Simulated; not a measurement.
# Mn3Si (Fm-3m): notebook

The runs below take Mn3Si through phonons, elastic constants, with LDA, PBE.

Everything below comes from runs of the program. Logs are shortened: lines on timing, memory, paths and dates and some standing lists are left out, and cuts for length are marked.

**1. The crystal as given**

It takes space group Fm-3m (No. 225, cubic). Conventional cell: a = 5.722 Å, b = 5.722 Å, c = 5.722 Å, α = 90.00°, β = 90.00°, γ = 90.00°. Around Mn (site symmetry -43m) lie 4 Mn at 2.48 Å and 4 Si at 2.48 Å. Mn (site symmetry m-3m) has 8 Mn at 2.48 Å as nearest neighbours. Si (site symmetry m-3m) is surrounded by 8 Mn at 2.48 Å.

**2. Phonons, LDA, collinear spin, ferromagnetic start**

input.yaml

```yaml
crystal:
  lattice:
    - [0.0, 2.861, 2.861]
    - [2.861, 0.0, 2.861]
    - [2.861, 2.861, 0.0]
  atoms:
    - { symbol: Mn, position: [0.75, 0.75, 0.75], spin: 4.0 }
    - { symbol: Mn, position: [0.25, 0.25, 0.25], spin: 4.0 }
    - { symbol: Mn, position: [0.5, 0.5, 0.5], spin: 4.0 }
    - { symbol: Si, position: [0.0, 0.0, 0.0] }
hamiltonian:
  xc: lda
  pseudopotentials: { kind: paw }
magnetization:
  spin_polarized: true
kpoints:
  mp_grid: { grid: [6, 6, 6] }
scf:
  occupations: { method: fermi_dirac, width: 0.05 }
phonons:
  method: dfpt
```

Potentials or basis: built-in PAW.

Started as:

```console
$ dft run input.yaml --threads 2 --pin off --max-ram 5632MiB --backend cpu --events-out ev --progress --plain --runs-dir out
```

What it wrote:

```text
Warning: RAYON_NUM_THREADS=2 ignored (pool sized by the plan → 2); use --threads N
zone centre: on kpoints.mp_grid the ground state, and the responses unless they are solved on pairs of k-points, stand on 30 of the mesh's 216 k-points, reduced under 8 symmetry operations, with k and −k counted as one. Each operation leaves every solved displacement unchanged or reverses it
Engine: dft, x86_64-unknown-linux-gnu
Pseudopotentials: kind: paw
Pseudopotential: Mn, paw, valence charge 15, recommended cutoff 420 eV (normal), Mn.paw
Pseudopotential: Si, paw, valence charge 4, recommended cutoff 420 eV (normal), Si.paw
Functional definition: SPW92
  exchange = slater_x
  correlation = pw_c
Crystal: 4 atoms, lattice volume = 46.836 Å³
Basis set: ecut = 420 eV, 941 PW (Γ), exchange–correlation on 60×60×60 points (8 copies of the dense FFT grid, shifted against one another)
Bands: 37, of which v1, the nominal top of the filled ones, is band 25 counted from 1 (24 counted from 0)
Symmetry: 48 space group operations
Space group: Fm-3m (ITA 225), of the structure as read, at distance tolerance 3.6e-5 Å
Magnetic group: BNS 225.116 (UNI 1618), of the structure as read, at distance tolerance 3.6e-5 Å
k-points: 16 of 216
Non-local potential: Mn, projectors of the file, l = 0: 3, l = 1: 2, l = 2: 3, l = 3: 1
Non-local potential: Si, projectors of the file, l = 0: 2, l = 1: 2, l = 2: 2
PAW form: soft (Blöchl's): semilocal exchange-correlation on the pseudo side does not see the compensation charge
PAW frozen core: Mn, regenerated for the run's functional, and the local potential with it (the file was generated under x = pbe(κ = 0.804, μ = 0.2195149727645171), c = pbe(β = 0.06672455060314922))
PAW frozen core: Si, regenerated for the run's functional, and the local potential with it (the file was generated under x = pbe(κ = 0.804, μ = 0.2195149727645171), c = pbe(β = 0.06672455060314922))
PAW one-centre angular grid: Mn, 590 points (default); XC on 64 Gauss nodes
PAW one-centre angular grid: Si, 110 points (default); XC on 64 Gauss nodes
Initial density: superposition of atomic densities (chi_scale 0.1, normalization cell)
Starting moments: Σ|m| = 12 μB on 3 of 4 sites
Initial wavefunctions: pseudopotential atomic-orbital guess
Functional: x = slater, c = lda
SCF 1 converged in 14 iterations: F = -12133.495963 eV  dr2 = 1.32e-8
WARN: a single point of the input's cell can leave the moments in the input for a lower state (scf.lower_state_search): this run first made a single point of its cell. This run's own SCFs start from that state's density, with starting moments (-0.69, -0.69, 2.36, 0.03 Bohr magnetons, atom by atom). The single point did not stay on the moments in the input, or on the state to which they lead. To start from the moments in the input alone, type scf.lower_state_search: off (moments taken from a structure then have to be typed, crystal.atoms[].spin). Where the structure was relaxed on those moments, relax it in this state first. Of the state that the single point found these notices stand: seeded_moment_not_kept.
Bands: 32, of which v1, the nominal top of the filled ones, is band 25 counted from 1 (24 counted from 0)
k-points: 30 of 216 (irreducible under 8 space group operations, time reversal used)
Initial density: read from a saved state, or passed on in memory by an earlier SCF of this step, an earlier step, the calling program or the single point that the run made first
Stability of the state it starts from, as read at its close in the collinear treatment: not read negative (Ritz values of 1 − χ₀K, real part plus size of imaginary part, from 0.65 to 0.80, by its mixing steps under the symmetry group of the SCF that read it); its run was given moments
Starting moments: Σ|m| = 3.77 μB on 4 of 4 sites; this step starts from the density that it was given
iter 1 solved again at ethr=2.43e-7 eV; its pass at ethr=3.10e-3 eV (dr2=1.19e-4 eV) is discarded
SCF iter   1: F=—  HF=-12133.495965 eV  |F-HF|=—  |Δ(HF+E_count)|=         —  Δρ=3.31e-6 (↑3.31e-6 ↓1.96e-6)  dr2=1.50e-8  dr2_m=2.14e-10  M=1.051 μB ∫|m|=3.998 μB  β_m=0.30  ethr=2.43e-7  ⟨swp⟩=3.0  Hψ=11796  notcnv=0
eigensolver tolerance schedule: the retry pair's looser diagonalisation over-reported the residual by 7912.09 of it (diagonalisation noise at 1.62 of the residual, at the tolerance the schedule requests for it); recorded, not acted on — ethr = c·dr2/N_el stays at c = 1.0e-1
preconditioner: auto → Kerker (q_TF=auto, 2.749 Å⁻¹)  [metal: Δε(μ)=0.013 eV  Ē_g=4.917 eV  σ=0.050 eV  W_gap=0.06  n_scr=14 (ndim 8)  ℏωp=27.1 eV  f_vac=0.000  D(μ)=3.79/eV (n_scr^D=58)]
spin=Collinear: Kerker preconditioning applied to the charge; magnetization (m = ρ↑ − ρ↓) channel mixes plain (no charge-response kernel on spin).
SCF iter   2: F=—  HF=-12133.495964 eV  |F-HF|=—  |Δ(HF+E_count)|=   1.95e-6  Δρ=5.66e-6 (↑5.66e-6 ↓4.41e-6)  dr2=4.81e-8  dr2_m=5.28e-10  M=1.051 μB ∫|m|=3.998 μB  β_m=0.30  ethr=3.06e-11  ⟨swp⟩=2.8  Hψ=3638  notcnv=0
SCF iter   3: F=—  HF=-12133.495964 eV  |F-HF|=—  |Δ(HF+E_count)|=   2.21e-9  Δρ=7.37e-7 (↑6.73e-7 ↓7.37e-7)  dr2=6.72e-10  dr2_m=4.72e-11  M=1.051 μB ∫|m|=3.998 μB  β_m=0.65  ethr=3.06e-11  ⟨swp⟩=1.2  Hψ=1943  notcnv=0
SCF iter   4: F=—  HF=-12133.495964 eV  |F-HF|=—  |Δ(HF+E_count)|=  1.60e-10  Δρ=7.68e-7 (↑7.03e-7 ↓7.68e-7)  dr2=6.34e-10  dr2_m=5.84e-11  M=1.051 μB ∫|m|=3.998 μB  β_m=0.65  ethr=1.37e-12  ⟨swp⟩=2.0  Hψ=2614  notcnv=0
SCF iter   5: F=—  HF=-12133.495964 eV  |F-HF|=—  |Δ(HF+E_count)|=  1.27e-10  Δρ=3.39e-7 (↑3.39e-7 ↓8.44e-8)  dr2=5.87e-11  dr2_m=1.36e-11  M=1.051 μB ∫|m|=3.998 μB  β_m=0.71  ethr=1.29e-12  ⟨swp⟩=2.0  Hψ=2586  notcnv=0
SCF iter   6: F=—  HF=-12133.495964 eV  |F-HF|=—  |Δ(HF+E_count)|=  1.09e-11  Δρ=4.89e-7 (↑4.89e-7 ↓1.71e-7)  dr2=2.26e-10  dr2_m=1.18e-11  M=1.051 μB ∫|m|=3.998 μB  β_m=0.71  ethr=1.00e-12  ⟨swp⟩=1.0  Hψ=1920  notcnv=0
SCF iter   7: F=-12133.495964 eV  HF=-12133.495964 eV  |F-HF|=5.46e-12  |Δ(HF+E_count)|=  9.09e-12  Δρ=6.08e-8 (↑6.08e-8 ↓4.16e-8)  dr2=4.01e-12  dr2_m=1.65e-13  M=1.051 μB ∫|m|=3.998 μB  ethr=1.00e-12  ⟨swp⟩=4.0  Hψ=7627  notcnv=0
SCF 2 converged in 7 iterations: F = -12133.495964 eV  dr2 = 4.01e-12
DFPT response loops at Γ: preconditioner auto → Kerker (q_TF=auto, 2.749 Å⁻¹) (partly filled bands, converged f_vac=0.000); β = 1.00, the filter's whole step (`scf.mixing.beta` (0.30) is not read by the response loops under this deck's `scf.mixing.preconditioner`; to damp them name `kerker` or `kerker_dos`, under which they read `scf.mixing.beta`, and type it under 1.00, their step now; both keys bind the ground state too); Broyden in place of MSR1
SCF converged after 7 iterations
Magnetization: 1.0513 μB (25.0256 up, 23.9744 down)
Absolute magnetization: 3.9978 μB (∫|ρ↑−ρ↓|, with the PAW one-centre terms)
Spin contamination: 1.1615 ħ² per cell (⟨S²⟩ above its minimum at these occupations)
Per-site moments (μB) at R_I (Å): [(-0.6941750890705669, 1.0220507055937524), (-0.6941750890705668, 1.0220507055937527), (2.3553389009881918, 1.0220507055937524), (0.0334641070973582, 1.0220507055937524)]
Free energy (F): -12133.495964 eV
Harris-Foulkes:  -12133.495964 eV  (|F-HF|=5.46e-12)
Internal energy: -12133.464520 eV  (E = F + TS)
E sigma→0 (E₀):  -12133.480242 eV
Entropy (-TS):   -0.031443 eV (-7.861 meV/atom)
Fermi energy:    16.842721 eV
--- Per-component energies (eV) ---
  E_band       = -569.152475
  E_kinetic    = 967.971302
  E_local      = -5754.542859  (includes V_loc(G=0)·N_el)
  E_nonlocal   = 756.292123
  E_hartree    = 2422.894230
  E_xc         = -399.337037
  E_vxc        = -490.682816  (∫ρ·V_xc dr)
  E_paw        = -4209.711013  (= ΣΔE_a)
  E_vpaw       = -893.978730  (= ΣTr[D̂ρ^β])
  E_aug_tail   = -0.000023  (compensation charges beyond the density's cutoff)
  E_ewald      = -5918.267432
  E_core_change = 1.236190  (= ΣΔE_core)
  E_smearing   = -0.031443  (= −TS)
  E_closure    = 0.000000  (closes the sum)
  Σ components = -12133.495964   (vs F -12133.495964, Δ=0.00e0)
--- Band table (eV; the first three rows and the last of 60) ---
  k-point 0 ↑: bands = ["-62.8256", "-60.9974", "-60.9726", "-31.9451", "-31.9451", "-31.9451", "-30.1905", "-30.1905", "-30.1905", "-30.0921", "-30.0921", "-30.0921", "5.9001", "13.0861", "13.0861", "13.2503", "13.2503", "13.2503", "14.3159", "14.3159", "14.3159", "16.8564", "16.8564", "17.5525", "17.5525", "17.5525", "18.1289", "18.1289", "20.2399", "21.5772", "21.5772", "21.5772"]
  k-point 1 ↑: bands = ["-62.8250", "-60.9961", "-60.9744", "-31.9466", "-31.9466", "-31.9453", "-30.1834", "-30.1834", "-30.1798", "-30.1044", "-30.0978", "-30.0978", "6.2644", "12.7540", "12.7774", "12.7774", "13.8509", "13.8509", "14.1856", "14.3101", "14.3101", "16.7958", "16.7958", "17.1455", "17.2699", "17.2699", "18.0473", "18.0473", "20.2566", "20.9561", "21.4634", "21.4634"]
  k-point 2 ↑: bands = ["-62.8239", "-60.9922", "-60.9795", "-31.9496", "-31.9496", "-31.9453", "-30.1653", "-30.1653", "-30.1589", "-30.1287", "-30.1133", "-30.1133", "7.2377", "11.4451", "12.6612", "12.6612", "14.0959", "14.2015", "14.2015", "14.8064", "14.8064", "16.5470", "16.5470", "16.7107", "16.8740", "16.8740", "17.6955", "17.6955", "18.3953", "21.1862", "21.3492", "21.3492"]
  k-point 29 ↓: bands = ["-61.7158", "-61.7113", "-60.2806", "-30.9427", "-30.9126", "-30.9048", "-30.8382", "-30.8018", "-30.7971", "-29.4600", "-29.4424", "-29.4343", "8.5565", "11.3272", "12.3790", "13.0799", "13.9935", "14.7720", "14.7839", "15.1457", "15.2959", "15.6904", "16.0540", "16.4076", "17.6928", "17.7127", "17.8625", "17.9933", "18.0189", "18.2866", "18.5315", "22.5877"]
--- Phonons (Γ-DFPT): 3 representative perturbations + reference, on 30 of 216 k-points (Σ response iterations 9) ---
  k mesh reduced under 8 symmetry operations, with k and −k counted as one. Each operation leaves every solved displacement unchanged or reverses it
  ASR residual: 5.168e-4 → 0.000e0 eV/Å²; symmetrization residual: 1.346e-6 eV/Å²
  ASR residual per site (eV/Å²): 5.17e-4 5.17e-4 3.57e-4 2.75e-6
  Γ frequencies (cm⁻¹): 0.00 0.00 0.00 169.51 169.51 169.51 255.89 255.89 255.89 295.42 295.42 295.42
  non-analytic LO–TO correction: not included (Born effective charges unavailable; polar crystals: no LO–TO splitting at Γ)
```

Wall time 16 s (2 threads of Intel Xeon Platinum 8488C (Sapphire Rapids), shared host); peak memory 0.64 GiB.

What came out:

```
Free energy                   : -12133.4960 eV
Band gap on the k mesh        : none (metal or under the smearing width)
Net moment                    : 1.05 μB per cell
Absolute moment               : 4.00 μB per cell
Site moments                  : Mn -0.69, +2.36; Si +0.03 μB
Highest phonon frequency at Γ : 295 cm⁻¹
```

Levels at points of the mesh, in eV from the Fermi level:
Spin up:
| k point | band 22 | band 23 | band 24 | band 25 | band 26 | band 27 | band 28 | band 29 |
| --- | --- | --- | --- | --- | --- | --- | --- | --- |
| (0.00, 0.00, 0.00) | 0.01 | 0.01 | 0.71 | 0.71 | 0.71 | 1.29 | 1.29 | 3.40 |
| (0.00, 0.00, -0.50) | -0.55 | -0.50 | -0.50 | -0.14 | -0.14 | 0.58 | 0.58 | 0.80 |
| (0.00, -0.50, -0.50) | -1.61 | -0.81 | -0.20 | -0.20 | 0.20 | 0.73 | 0.84 | 0.84 |
| (-0.50, 0.00, -0.50) | -1.61 | -0.81 | -0.20 | -0.20 | 0.20 | 0.73 | 0.84 | 0.84 |
Spin down:
```tsv
k point	band 20	band 21	band 22	band 23	band 24	band 25	band 26	band 27	band 28	band 29
(0.00, 0.00, 0.00)	-1.36	-1.36	0.18	0.18	0.18	0.77	0.77	1.58	1.58	3.67
(0.00, 0.00, -0.50)	-1.84	-1.84	-1.06	-1.06	-1.02	0.89	0.89	1.47	1.49	1.49
(0.00, -0.50, -0.50)	-1.87	-1.87	-0.66	-0.66	0.00	0.25	0.72	0.85	1.20	1.40
(-0.50, 0.00, -0.50)	-1.87	-1.87	-0.66	-0.66	0.00	0.25	0.72	0.85	1.20	1.40
```

Phonon frequencies in cm⁻¹ (negative: imaginary):
| q point | frequencies |
| --- | --- |
| (0.000, 0.000, 0.000) | 0 0 0 170 170 170 256 256 256 295 295 295 |

Caveat: the PAW data sets come from PBE, with cores solved anew for the run's functional, which leaves a small shift of forces and pressure.

**3. Elastic constants, LDA, collinear spin, ferromagnetic start**

input.yaml: that of step 2 with these lines changed.

```diff
@@ -19,3 +19,7 @@
   occupations: { method: fermi_dirac, width: 0.05 }
-phonons:
-  method: dfpt
+output:
+  forces: true
+  stress: true
+elastic:
+  mode: relaxed_ion
+  stencil: two_point
```

Potentials or basis: built-in PAW.

Started as:

```console
$ dft run input.yaml --threads 2 --pin off --max-ram 5632MiB --backend cpu --events-out ev --progress --plain --runs-dir out
```

Run time: 24 s. Hardware: 2 threads of Intel Xeon Platinum 8488C (Sapphire Rapids), shared host; peak memory 0.47 GiB.

It converged, with:

| Quantity | Value |
| --- | --- |
| Free energy | -12133.4960 eV |
| Pressure | -23.4 GPa |
| Band gap on the k mesh | none (metal or under the smearing width) |
| Net moment | 1.05 μB per cell |
| Absolute moment | 4.00 μB per cell |
| Site moments | Mn -0.69, +2.36; Si +0.03 μB |
| Elastic constants C11, C12, C44 | 211, 102, 100 GPa |
| Voigt bulk modulus | 138 GPa |

Levels at points of the mesh, in eV from the Fermi level:
Spin up:
```csv
k point,band 21,band 22,band 23,band 24,band 25,band 26,band 27,band 28,band 29,band 30
"(0.00, 0.00, 0.00)",-2.53,0.01,0.01,0.71,0.71,0.71,1.29,1.29,3.40,4.73
"(0.00, 0.00, -0.50)",-1.52,-0.55,-0.50,-0.50,-0.14,-0.14,0.58,0.58,0.80,4.49
"(0.00, -0.50, -0.50)",-2.01,-1.61,-0.81,-0.20,-0.20,0.20,0.73,0.84,0.84,1.23
```
Spin down:
| k point | band 21 | band 22 | band 23 | band 24 | band 25 | band 26 | band 27 | band 28 |
| --- | --- | --- | --- | --- | --- | --- | --- | --- |
| (0.00, 0.00, 0.00) | -1.36 | 0.18 | 0.18 | 0.18 | 0.77 | 0.77 | 1.58 | 1.58 |
| (0.00, 0.00, -0.50) | -1.84 | -1.06 | -1.06 | -1.02 | 0.89 | 0.89 | 1.47 | 1.49 |
| (0.00, -0.50, -0.50) | -1.87 | -0.66 | -0.66 | 0.00 | 0.25 | 0.72 | 0.85 | 1.20 |

Elastic tensor in Voigt notation (GPa, in the Cartesian axes of the cell as first typed):
```
211 102 102   0   0   0
102 211 102   0   0   0
102 102 211   0   0   0
  0   0   0 100   0   0
  0   0   0   0 100   0
  0   0   0   0   0 100
```

Caveat: the cell is more than 3 GPa from zero pressure, which shifts response properties; elastic constants of metals need much finer meshes, so these are rough; so large a pressure means that the cell lies far from this level's equilibrium, or that cutoff or potentials fall short; the PAW data sets come from PBE, with cores solved anew for the run's functional, which leaves a small shift of forces and pressure.

**4. Phonons, PBE, collinear spin, ferromagnetic start**

input.yaml: that of step 3 with these lines changed.

```diff
@@ -11,3 +11,3 @@
 hamiltonian:
-  xc: lda
+  xc: pbe
   pseudopotentials: { kind: paw }
@@ -19,7 +19,3 @@
   occupations: { method: fermi_dirac, width: 0.05 }
-output:
-  forces: true
-  stress: true
-elastic:
-  mode: relaxed_ion
-  stencil: two_point
+phonons:
+  method: dfpt
```

Potentials or basis: built-in PAW.

Started as:

```console
$ dft run input.yaml --threads 2 --pin off --max-ram 5632MiB --backend cpu --events-out ev --progress --plain --runs-dir out
```

What it wrote:

```text
Warning: RAYON_NUM_THREADS=2 ignored (pool sized by the plan → 2); use --threads N
zone centre: on kpoints.mp_grid the ground state, and the responses unless they are solved on pairs of k-points, stand on 30 of the mesh's 216 k-points, reduced under 8 symmetry operations, with k and −k counted as one. Each operation leaves every solved displacement unchanged or reverses it
[... 4 set-up lines as earlier in the session ...]
Functional definition: PBE
  parameter kappa = 0.804
  parameter beta = 0.06672455060314922
  exchange = pbe_x(kappa = kappa, mu = beta*pi^2/3)
  correlation = pbe_c(beta = beta)
Crystal: 4 atoms, lattice volume = 46.836 Å³
Basis set: ecut = 420 eV, 941 PW (Γ), exchange–correlation on 60×60×60 points (8 copies of the dense FFT grid, shifted against one another)
[... 44 lines left out ...]
--- Per-component energies (eV) ---
  E_band       = -562.437488
  E_kinetic    = 966.445148
  E_local      = -5739.907353  (includes V_loc(G=0)·N_el)
  E_nonlocal   = 743.348733
  E_hartree    = 2426.180354
  E_xc         = -401.511758
  E_vxc        = -490.534394  (∫ρ·V_xc dr)
  E_paw        = -4409.828084  (= ΣΔE_a)
  E_vpaw       = -894.150353  (= ΣTr[D̂ρ^β])
  E_aug_tail   = -0.000021  (compensation charges beyond the density's cutoff)
  E_ewald      = -5918.267432
  E_smearing   = -0.025383  (= −TS)
  E_closure    = 0.000000  (closes the sum)
  Σ components = -12333.565797   (vs F -12333.565797, Δ=0.00e0)
--- Band table (eV; the first three rows and the last of 60) ---
  k-point 0 ↑: bands = ["-63.2679", "-61.2777", "-61.2536", "-32.0282", "-32.0282", "-32.0282", "-30.0975", "-30.0975", "-30.0975", "-30.0029", "-30.0029", "-30.0029", "6.1831", "13.3475", "13.3475", "13.6365", "13.6365", "13.6365", "14.6535", "14.6535", "14.6535", "17.1083", "17.1083", "18.0329", "18.0329", "18.0329", "18.5198", "18.5198", "20.6497", "21.9674", "21.9674", "21.9674"]
  k-point 1 ↑: bands = ["-63.2674", "-61.2764", "-61.2554", "-32.0295", "-32.0295", "-32.0284", "-30.0907", "-30.0907", "-30.0876", "-30.0144", "-30.0085", "-30.0085", "6.5475", "13.0652", "13.0652", "13.1138", "14.2142", "14.2142", "14.5280", "14.6473", "14.6473", "17.0512", "17.0512", "17.6320", "17.7314", "17.7314", "18.4489", "18.4489", "20.6713", "21.3341", "21.8459", "21.8459"]
  k-point 2 ↑: bands = ["-63.2665", "-61.2725", "-61.2602", "-32.0321", "-32.0321", "-32.0285", "-30.0732", "-30.0732", "-30.0680", "-30.0373", "-30.0238", "-30.0238", "7.5228", "11.7556", "12.9310", "12.9310", "14.4686", "14.5690", "14.5690", "15.1666", "15.1666", "16.8828", "16.8828", "17.1870", "17.2453", "17.2453", "18.0927", "18.0927", "18.7880", "21.6218", "21.7231", "21.7231"]
  k-point 29 ↓: bands = ["-62.1492", "-62.1448", "-60.3886", "-30.9995", "-30.9761", "-30.9638", "-30.9023", "-30.8687", "-30.8641", "-29.1964", "-29.1823", "-29.1756", "8.8638", "11.6110", "12.6869", "13.3895", "14.2977", "15.1371", "15.1534", "15.4573", "15.5855", "15.9321", "16.2860", "16.6180", "18.1414", "18.2672", "18.4049", "18.4283", "18.4367", "18.9042", "19.0507", "22.9185"]
--- Phonons (Γ-DFPT): 3 representative perturbations + reference, on 30 of 216 k-points (Σ response iterations 9) ---
  k mesh reduced under 8 symmetry operations, with k and −k counted as one. Each operation leaves every solved displacement unchanged or reverses it
  ASR residual: 4.043e-4 → 0.000e0 eV/Å²; symmetrization residual: 2.064e-6 eV/Å²
  ASR residual per site (eV/Å²): 3.89e-4 3.89e-4 4.04e-4 8.71e-5
  Γ frequencies (cm⁻¹): 0.00 0.00 0.00 212.33 212.33 212.33 263.15 263.15 263.15 317.44 317.44 317.44
  non-analytic LO–TO correction: not included (Born effective charges unavailable; polar crystals: no LO–TO splitting at Γ)
```

Wall time 16 s (2 threads of Intel Xeon Platinum 8488C (Sapphire Rapids), shared host); peak memory 0.65 GiB.

Results:

- Free energy: -12333.5658 eV
- Band gap on the k mesh: none (metal or under the smearing width)
- Net moment: 1.02 μB per cell
- Absolute moment: 4.52 μB per cell
- Site moments: Mn -0.82, +2.58; Si +0.04 μB
- Highest phonon frequency at Γ: 317 cm⁻¹

Phonon frequencies in cm⁻¹ (negative: imaginary):
```
              q point                                frequencies
(0.000, 0.000, 0.000)  0 0 0 212 212 212 263 263 263 317 317 317
```

**5. Overview**

```tsv
task	level	atoms under strain	gap on the mesh (eV)	moment (μB)
phonons	LDA	-	none	1.05
elastic constants	LDA	relaxed	none	1.05
phonons	PBE	-	none	1.02
```

Alike in all rows: potentials or basis built-in PAW; spin collinear, ferromagnetic start; cell as given; k mesh 6 × 6 × 6; cutoff (eV) 420; smearing fermi-dirac 0.05 eV.

Every run on the cell as given and a fine mesh finds a metal.

Caveats: the PAW data sets come from PBE, with cores solved anew for the run's functional, which leaves a small shift of forces and pressure (some runs); the cell is more than 3 GPa from zero pressure, which shifts response properties (some runs); elastic constants of metals need much finer meshes, so these are rough (some runs); so large a pressure means that the cell lies far from this level's equilibrium, or that cutoff or potentials fall short (some runs).

Total energies depend on the potentials used, so only differences within one code and one set of settings carry meaning.
